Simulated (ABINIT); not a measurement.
The system is HgS.

```
Hg S
1.0
     0.00000    2.79076    2.79076
     2.79076    0.00000    2.79076
     2.79076    2.79076    0.00000
Hg S
1 1
Direct
  0.00000 0.00000 0.00000
  0.50000 0.50000 0.50000
```

Measurements of this composition are mostly on another form, of space group No. 152.

Base run:

```yaml
Program: ABINIT 10.8.3 (patched build)
Functional: PBE
Potentials_or_basis: SG15 NC PBE v1.2
Cutoff: 898 eV
k_mesh: 8 × 8 × 8
Occupations: fermi-dirac, width 0.05 eV
Spin: no spin polarisation
```

Its results: band gap on the k mesh none (metal or under the smearing width); pressure -0.6 GPa.

Q: The run is repeated on the same cell with these changes: functional from PBE to LDA; potentials or basis from SG15 NC PBE v1.2 to PseudoDojo NC SR LDA v0.4.1 standard; cutoff from 898 eV to 816 eV. What comes out?

A: Band gap on the k mesh none (metal or under the smearing width); pressure -7.4 GPa.

Caveats: spin-orbit coupling is left out, which moves the levels of the heavy elements.

Wall times with 2 atoms in the input: LDA band structure, 2.9 min; PBE band structure, 3 min. They ran on one thread of Arm Neoverse V1. Launch command: `abinit run.abi > log 2>&1`. The times give a sense of scale, and aren't a controlled comparison. The hosts were shared with other jobs.
